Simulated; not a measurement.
**NbRu₃: all-electron results**

```xyz
4
Lattice="3.8800 0.0000 0.0000 0.0000 3.8800 0.0000 0.0000 0.0000 3.8800" Properties=species:S:1:pos:R:3 pbc="T T T"
Nb    0.0000    0.0000    0.0000
Ru    0.0000    1.9400    1.9400
Ru    1.9400    0.0000    1.9400
Ru    1.9400    1.9400    0.0000
```

Atom numbers follow the list: Nb1, Ru2, Ru3, Ru4.

The cell is COD entry 2310239, as deposited and not checked against the literature; nothing was relaxed.

Spin polarisation is left out, and whether a magnetic state lies lower isn't shown here.

Levels of theory: DFT, PBE, all-electron LAPW, scalar-relativistic; DFT, PBE, PAW with the program's default frozen-core files, scalar-relativistic.

For LAPW: a Γ-centred 9×9×9 k mesh, Fermi–Dirac smearing of 0.05 eV, basis error target 1 meV/atom, no spin polarisation. PAW takes a cutoff of 420 eV at this cell. The runs share mesh, smearing and spin set-up. Values come from LAPW unless marked.

* Density of states at the Fermi level (0.2 eV bin): 4.90 states/eV per cell
* Volume per atom: 98.5 bohr³

Problem. Band gap: what does the calculation give?

Solution. none: with an odd electron count and no spin polarisation the bands can't all be full, a metal in this set-up (spin order or a larger cell could open a gap).

Problem. Predict this quantity. Pressure at this cell.

Solution. 3.09 GPa.

Problem. Bader charges (from the PAW run): what does the calculation give?

Solution. Nb1 +1.25, Ru2 -0.42 e.

Problem. Löwdin charges (with 0.30 e of the cell spilling out of the atomic basis, so their sizes and signs hang on that basis): what does the calculation give?

Solution. Nb1 0.13, Ru2 0.05 e.

Run times: of two timed runs behind this (inputs of 4 atoms), the shorter took 32 s of wall time and the longer 90 s, on one thread (processor not recorded). Launch command: `dft run input.yaml --threads 1 --pin off --max-ram 3072MiB --backend cpu --events-out ev --progress --plain --runs-dir out`. The program was a development build.
